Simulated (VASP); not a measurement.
# MgZnO2 (P3m1) in VASP: phonons with PBE

Aim: the phonons of MgZnO2 with PBE.

Everything below comes from runs of VASP 6.6.1. Logs are shortened: lines on timing, memory, paths and dates and some standing lists are left out, and cuts for length are marked.

## 1. The crystal as given

It takes space group P3m1 (No. 156, trigonal). Conventional cell: a = 3.299 Å, b = 3.299 Å, c = 5.203 Å, α = 90.00°, β = 90.00°, γ = 120.00°. Around Mg (site symmetry 3m) lie 4 O at 1.99 to 2.01 Å. Around Zn (site symmetry 3m) lie 4 O at 2.00 to 2.01 Å. O (site symmetry 3m) is surrounded by 1 Mg at 2.01 Å and 3 Zn at 2.01 Å. O (site symmetry 3m) is surrounded by 3 Mg at 1.99 Å and 1 Zn at 2.00 Å.

The cell comes from a database or a generator and needn't be the stable form of this composition.

## 2. Phonons, PBE

The input, INCAR:

```
PREC = Accurate ; ENCUT = 520
EDIFF = 1E-8 ; ISMEAR = 0
SIGMA = 0.01 ; LREAL = False
LASPH = True ; NELM = 100
ALGO = Normal ; ISIF = 2
LWAVE = False ; LCHARG = False
GGA = PE ; NBANDS = 21
IBRION = 8 ; NSW = 1
LEPSILON = True
```

The input, KPOINTS:

```
regular mesh
0
Gamma
  9 9 6
```

The input, POSCAR:

```
MgZnO2
1.0
    3.2988139111      0.0000000000      0.0000000000
   -1.6494069555      2.8568566494      0.0000000000
    0.0000000000      0.0000000000      5.2033671099
Mg Zn O
1 1 2
Direct
    0.3333333333      0.6666666667      0.4968279899
    0.6666666667      0.3333333333      0.0037510575
    0.3333333333      0.6666666667      0.8823873658
    0.6666666667      0.3333333333      0.3890335868
```

Potentials or basis: VASP PAW PBE potentials, release 64 (Mg, Zn, O).

Command:

```console
cat potpaw_PBE.64/Mg/POTCAR potpaw_PBE.64/Zn/POTCAR potpaw_PBE.64/O/POTCAR > POTCAR
mpirun -np 1 vasp_std > vasp.out
```

OUTCAR:

```text
PREC = Accurate
   ENCUT = 520
   EDIFF = 1E-8
   ISMEAR = 0
   LREAL = False
   LASPH = True
   NELM = 100
   ISIF = 2
   GGA = PE
   IBRION = 8
   NSW = 1
   LEPSILON = True

 ion  position               nearest neighbor table
   1  0.333  0.667  0.497-   4 1.99   4 1.99   4 1.99   3 2.01   2 3.20   2 3.20   2 3.20   2 3.25
                             2 3.25   2 3.25
   2  0.667  0.333  0.004-   4 2.00   3 2.01   3 2.01   3 2.01   1 3.20   1 3.20   1 3.20   1 3.25
                             1 3.25   1 3.25
   3  0.333  0.667  0.882-   1 2.01   2 2.01   2 2.01   2 2.01
   4  0.667  0.333  0.389-   1 1.99   1 1.99   1 1.99   2 2.00

  LATTYP: Found a hexagonal cell.
 ALAT       =     3.2988139111
 C/A-ratio  =     1.5773448428

  Lattice vectors:

 A1 = (   3.2988139111,   0.0000000000,   0.0000000000)
 A2 = (  -1.6494069555,   2.8568566494,   0.0000000000)
 A3 = (   0.0000000000,   0.0000000000,   5.2033671099)

Analysis of symmetry for initial positions (statically):
=====================================================================
 Subroutine PRICEL returns:
 Original cell was already a primitive cell.

 Routine SETGRP: Setting up the symmetry group for a
 hexagonal supercell.

 Subroutine GETGRP returns: Found  6 space group operations
 (whereof  6 operations were pure point group operations)
 out of a pool of 24 trial point group operations.

The static configuration has the point symmetry C_3v.

Analysis of symmetry for dynamics (positions and initial velocities):
=====================================================================
 Subroutine PRICEL returns:
 Original cell was already a primitive cell.

 Routine SETGRP: Setting up the symmetry group for a
 hexagonal supercell.

 Subroutine GETGRP returns: Found  6 space group operations
 (whereof  6 operations were pure point group operations)
 out of a pool of 24 trial point group operations.

[... 850 lines left out ...]
 ion    1
    1     1.80076     0.00000    -0.00000
    2     0.00000     1.80076    -0.00000
    3     0.00000     0.00000     2.04907
 ion    2
    1     2.10721     0.00000     0.00000
    2     0.00000     2.10721    -0.00000
    3     0.00000     0.00000     1.91299
 ion    3
    1    -2.18107    -0.00000    -0.00000
    2    -0.00000    -2.18107    -0.00000
    3     0.00000     0.00000    -1.83498
 ion    4
    1    -1.72689    -0.00000     0.00000
    2    -0.00000    -1.72689     0.00000
    3     0.00000     0.00000    -2.12708

 INTERNAL STRAIN TENSOR FOR ION    4 for displacements in x,y,z  (eV/Angst):
          X           Y           Z          XY          YZ          ZX
  --------------------------------------------------------------------------------
  x     0.00000    -0.00000     0.00000     8.17436     0.00000     3.81653
  y     8.17436    -8.17436     0.00000    -0.00000     3.77151     0.00000
  z     2.88120     2.88120    -9.78032     0.00000     0.00000     0.00000

 SECOND DERIVATIVES (NOT SYMMETRIZED)
 ------------------------------------
               1X          1Y          1Z          2X          2Y          2Z          3X          3Y          3Z          4X          4Y          4Z
  1X    -9.578146   -0.000000   -0.000000    0.328646    0.000000    0.000000    0.510341    0.000000   -0.000000    8.739159    0.000000    0.000000
  1Y    -0.000000   -9.578146    0.000000    0.000000    0.328646    0.000000    0.000000    0.510341   -0.000000    0.000000    8.739159    0.000000
  1Z    -0.000000    0.000000  -11.167830    0.000000    0.000000    4.485257   -0.000000   -0.000000    3.968616   -0.000000    0.000000    2.713957
  2X     0.336804    0.000000    0.000000   -6.630845   -0.000000    0.000000    6.053631    0.000000    0.000000    0.240409    0.000000    0.000000
  2Y     0.000000    0.336804    0.000000   -0.000000   -6.630845    0.000000    0.000000    6.053631    0.000000    0.000000    0.240409    0.000000
  2Z     0.000000    0.000000    4.490708    0.000000    0.000000  -10.884300   -0.000000    0.000000    2.202725    0.000000    0.000000    4.190868
  3X     0.509894    0.000000   -0.000000    6.039737    0.000000    0.000000   -7.248551   -0.000000   -0.000000    0.698921    0.000000   -0.000000
  3Y     0.000000    0.509894    0.000000    0.000000    6.039737    0.000000   -0.000000   -7.248551   -0.000000    0.000000    0.698921    0.000000
  3Z    -0.000000    0.000000    3.966284    0.000000    0.000000    2.190187    0.000000   -0.000000  -10.676768   -0.000000    0.000000    4.520296
  4X     8.735546    0.000000   -0.000000    0.227325    0.000000   -0.000000    0.696453    0.000000    0.000000   -9.659324   -0.000000    0.000000
  4Y     0.000000    8.735546    0.000000    0.000000    0.227325   -0.000000    0.000000    0.696453    0.000000   -0.000000   -9.659324    0.000000
  4Z     0.000000    0.000000    2.720053    0.000000   -0.000000    4.187088    0.000000    0.000000    4.526194    0.000000    0.000000  -11.433335

 Eigenvectors and eigenvalues of the dynamical matrix
 ----------------------------------------------------

   1 f  =   15.486114 THz    97.302122 2PiTHz  516.561148 cm-1    64.045391 meV
             X         Y         Z           dx          dy          dz
     -0.000000  1.904571  2.585178    -0.000000   -0.000000   -0.091229
      1.649407  0.952286  0.019518     0.000000    0.000000    0.069067
     -0.000000  1.904571  4.591385    -0.000000   -0.000000    0.688433
      1.649407  0.952286  2.024285     0.000000    0.000000   -0.716217
[... 71 lines left out ...]
  12 f/i=    0.014706 THz     0.092398 2PiTHz    0.490526 cm-1     0.060817 meV
             X         Y         Z           dx          dy          dz
     -0.000000  1.904571  2.585178    -0.083342   -0.441287   -0.000000
      1.649407  0.952286  0.019518    -0.135636   -0.718178   -0.000000
     -0.000000  1.904571  4.591385    -0.067239   -0.356021   -0.000000
      1.649407  0.952286  2.024285    -0.067647   -0.358183   -0.000000

--------------------------------------------------------------------------------------------------------

 MACROSCOPIC STATIC DIELECTRIC TENSOR IONIC CONTRIBUTION
 ------------------------------------------------------
           3.898408     0.000000    -0.000000
           0.000000     3.898408    -0.000000
          -0.000000    -0.000000     4.432905
 ------------------------------------------------------

 ELASTIC MODULI CONTR FROM IONIC RELAXATION (kBar)
 Direction    XX          YY          ZZ          XY          YZ          ZX
 --------------------------------------------------------------------------------
 XX        -564.0586    248.1673    340.5512     -0.0000     13.4593      0.0000
 YY         248.1673   -564.0586    340.5512     -0.0000    -13.4593     -0.0000
 ZZ         340.5512    340.5512   -777.3916      0.0000     -0.0000     -0.0000
 XY          -0.0000     -0.0000      0.0000   -406.1130     -0.0000      7.5867
 YZ          13.4593    -13.4593     -0.0000     -0.0000   -124.6818     -0.0000
 ZX           0.0000     -0.0000     -0.0000      7.5867     -0.0000   -123.9342
 --------------------------------------------------------------------------------

 PIEZOELECTRIC TENSOR IONIC CONTR  for field in x, y, z        (C/m^2)
          XX          YY          ZZ          XY          YZ          ZX
  --------------------------------------------------------------------------------
  x     0.00000    -0.00000    -0.00000     0.18169    -0.00000    -0.64772
  y     0.18169    -0.18169    -0.00000    -0.00000    -0.64798    -0.00000
  z    -0.76872    -0.76872     1.74225    -0.00000     0.00000     0.00000
```

Wall time 22 min (1 thread of Intel Xeon 6975P-C (Granite Rapids), shared host); peak memory 0.7 GiB.

Results:

```yaml
Electronic_dielectric_tensor_diagonal: 3.81, 3.81, 3.73
Born_charges_mean_of_the_diagonal: Mg +1.88; Zn +2.04; O -2.07, -1.86 e
Highest_phonon_frequency_at_Γ_LO-TO_splitting_left_out: 517 cm⁻¹
```

Phonon frequencies in cm⁻¹ (negative: imaginary):
```tsv
q point	frequencies
(0.000, 0.000, 0.000)	0 0 0 129 129 310 382 382 428 510 510 517
```

Electronic dielectric tensor:
```
3.81 0.00 0.00
0.00 3.81 0.00
0.00 0.00 3.73
```

Born effective charge tensors (e):
atom 1, Mg
```
1.80 0.00 0.00
0.00 1.80 0.00
0.00 0.00 2.05
```
atom 2, Zn
```
2.11 0.00 0.00
0.00 2.11 0.00
0.00 0.00 1.91
```
atom 3, O
```
-2.18  0.00  0.00
 0.00 -2.18  0.00
 0.00  0.00 -1.83
```
atom 4, O
```
-1.73  0.00  0.00
 0.00 -1.73  0.00
 0.00  0.00 -2.13
```
